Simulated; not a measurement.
(111) slab cut from the bulk of TiO, C2/m (No. 12); the slab's formula is TiO:

```yaml
crystal:
  lattice:
    - [5.10749, 0.00000, 0.00000]
    - [-0.10896, 7.17574, 0.00000]
    - [0.00000, 0.00000, 24.02318]
  atoms:
    - { symbol: Ti, position: [0.01913, 0.00036, 0.31220] }
    - { symbol: O, position: [0.66948, 0.83645, 0.31486] }
    - { symbol: O, position: [0.98156, 0.49666, 0.31588] }
    - { symbol: Ti, position: [0.63191, 0.33275, 0.31855] }
    - { symbol: O, position: [0.82606, 0.16088, 0.37500] }
    - { symbol: Ti, position: [0.16035, 0.33024, 0.37554] }
    - { symbol: Ti, position: [0.48828, 0.99983, 0.37692] }
    - { symbol: O, position: [0.48828, 0.49983, 0.37692] }
    - { symbol: Ti, position: [0.81622, 0.66942, 0.37829] }
    - { symbol: O, position: [0.15050, 0.83879, 0.37883] }
    - { symbol: Ti, position: [0.34465, 0.66692, 0.43528] }
    - { symbol: O, position: [0.99500, 0.50301, 0.43795] }
    - { symbol: O, position: [0.30709, 0.16322, 0.43897] }
    - { symbol: Ti, position: [0.95744, 0.99930, 0.44163] }
    - { symbol: O, position: [0.15158, 0.82744, 0.49808] }
    - { symbol: Ti, position: [0.48587, 0.99680, 0.49863] }
    - { symbol: Ti, position: [0.81380, 0.66639, 0.50000] }
    - { symbol: O, position: [0.81380, 0.16639, 0.50000] }
    - { symbol: Ti, position: [0.14174, 0.33598, 0.50137] }
    - { symbol: O, position: [0.47603, 0.50534, 0.50192] }
    - { symbol: Ti, position: [0.67017, 0.33348, 0.55837] }
    - { symbol: O, position: [0.32052, 0.16956, 0.56103] }
    - { symbol: O, position: [0.63261, 0.82977, 0.56205] }
    - { symbol: Ti, position: [0.28296, 0.66586, 0.56472] }
    - { symbol: O, position: [0.47710, 0.49399, 0.62117] }
    - { symbol: Ti, position: [0.81139, 0.66336, 0.62171] }
    - { symbol: Ti, position: [0.13933, 0.33295, 0.62308] }
    - { symbol: O, position: [0.13933, 0.83295, 0.62308] }
    - { symbol: Ti, position: [0.46726, 0.00254, 0.62446] }
    - { symbol: O, position: [0.80155, 0.17190, 0.62500] }
    - { symbol: Ti, position: [0.99570, 0.00003, 0.68145] }
    - { symbol: O, position: [0.64604, 0.83612, 0.68412] }
    - { symbol: O, position: [0.95813, 0.49633, 0.68514] }
    - { symbol: Ti, position: [0.60848, 0.33242, 0.68780] }
```

Theory: DFT PBE, scalar-relativistic, plane waves, PAW. Cutoff 420 eV; k points 7×5×1 on the computed 34-atom cell (Γ-centred); Gaussian smearing, width 0.10 eV; no spin polarisation. The cell repeats along c with a dipole correction in the vacuum.

Problem. What forces act on the atoms?

Solution.
| atom | Fx (eV/Å) | Fy (eV/Å) | Fz (eV/Å) |
| --- | --- | --- | --- |
| Ti1 | -1.720 | -0.821 | 1.218 |
| O2 | 1.143 | 0.785 | 1.410 |
| O3 | -1.037 | -1.031 | 1.645 |
| Ti4 | 1.957 | 0.605 | 0.823 |
| O5 | -0.122 | 0.251 | -0.372 |
| Ti6 | -0.818 | 0.636 | -0.961 |
| Ti7 | 0.345 | -0.259 | -1.171 |
| O8 | 0.211 | -0.199 | -0.337 |
| Ti9 | 0.042 | -0.038 | -2.088 |
| O10 | -0.030 | 0.111 | -0.174 |
| Ti11 | -0.198 | 0.008 | -0.091 |
| O12 | 0.006 | -0.008 | 0.141 |
| O13 | 0.047 | -0.019 | 0.160 |
| Ti14 | 0.128 | 0.098 | -0.592 |
| O15 | 0.126 | -0.006 | 0.078 |
| Ti16 | -0.048 | 0.082 | 0.124 |
| Ti17 | 0.000 | 0.000 | 0.000 |
| O18 | 0.000 | 0.000 | 0.000 |
| Ti19 | 0.048 | -0.082 | -0.124 |
| O20 | -0.126 | 0.006 | -0.078 |
| Ti21 | -0.128 | -0.098 | 0.592 |
| O22 | -0.047 | 0.019 | -0.160 |
| O23 | -0.006 | 0.008 | -0.141 |
| Ti24 | 0.198 | -0.008 | 0.091 |
| O25 | 0.030 | -0.111 | 0.174 |
| Ti26 | -0.042 | 0.038 | 2.088 |
| Ti27 | -0.345 | 0.259 | 1.171 |
| O28 | -0.211 | 0.199 | 0.337 |
| Ti29 | 0.818 | -0.636 | 0.961 |
| O30 | 0.122 | -0.251 | 0.372 |
| Ti31 | -1.957 | -0.605 | -0.823 |
| O32 | 1.037 | 1.031 | -1.645 |
| O33 | -1.143 | -0.785 | -1.410 |
| Ti34 | 1.720 | 0.821 | -1.218 |

Spin polarisation was left out, and a magnetic state may lie lower.

The reference crystal is a form of TiO, which isn't its usual structure.

Cost: 1 run of about 13 core-minutes, on Arm Neoverse V2 (shared hosts).